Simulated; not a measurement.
The system is AlFe3C.

```
Fe Al C
1.0
     3.78978    0.00000    0.00000
     0.00000    3.78978    0.00000
     0.00000    0.00000    3.78978
Fe Al C
3 1 1
Direct
  0.50000 0.00000 0.50000
  0.50000 0.50000 0.00000
  0.00000 0.50000 0.50000
  0.00000 0.00000 0.00000
  0.50000 0.50000 0.50000
```

The cell comes from a database or a generator and needn't be the stable form of this composition.

- Program: an electronic-structure code
- Task: single point
- Functional: PBE
- Potentials or basis: built-in PAW
- Cutoff: 420 eV (not typed: the program's choice for these potentials)
- k mesh: 7 × 7 × 7
- Occupations: fermi-dirac, width 0.05 eV
- Spin: collinear spin, ferromagnetic start
- Starting moments: [3.0, 3.0, 3.0, 0.0, 0.0] μB

On this cell: pressure -6.9 GPa; largest force zero by symmetry; net moment 3.18 μB per cell; site moments Fe +1.07; Al -0.09; C -0.10 μB; band gap on the k mesh none (metal or under the smearing width).

The same run follows on a disturbed copy (atoms moved at random, drawn with an rms of 0.05 Å):

```xyz
5
Lattice="3.7898 0.0000 0.0000 0.0000 3.7898 0.0000 0.0000 0.0000 3.7898" Properties=species:S:1:pos:R:3 pbc="T T T"
Fe    1.8947    0.0091    1.8933
Fe    1.8671    1.9069   -0.0569
Fe   -0.0468    1.9309    1.8723
Al    0.0211   -0.0372   -0.0033
C     1.8917    1.8947    1.8954
```

Task: What does the disturbed cell give?

Result: The energy (extrapolated to zero smearing) moves by +11.6 meV/atom; pressure -6.2 GPa; largest force 1.006 eV/Å; net moment 3.17 μB per cell; site moments Fe +1.07, +1.04, +1.05; Al -0.09; C -0.09 μB; band gap on the k mesh none (metal or under the smearing width).

Forces in eV/Å, atoms in the order of the input:
```
Fe  -0.086 -0.051 -0.157
Fe   0.058 -0.114  0.998
Fe   0.754 -0.239 -0.047
Al  -0.199  0.315 -0.055
C   -0.527  0.090 -0.739
```

Stress tensor (GPa, compression positive):
```
-6.26 -0.06 -0.27
-0.06 -6.47 -0.02
-0.27 -0.02 -5.89
```

Of two timed runs behind this (PBE single point; inputs of 5 atoms), the shorter needed 5.6 s of wall time and the longer 81 s, on 2 threads of Arm Neoverse V1. Launch command: `dft run input.yaml --threads 2 --pin off --max-ram 5120MiB --backend cpu --events-out ev --progress --plain --runs-dir out`. The hosts were shared, so the times are rough. The program was a development build.
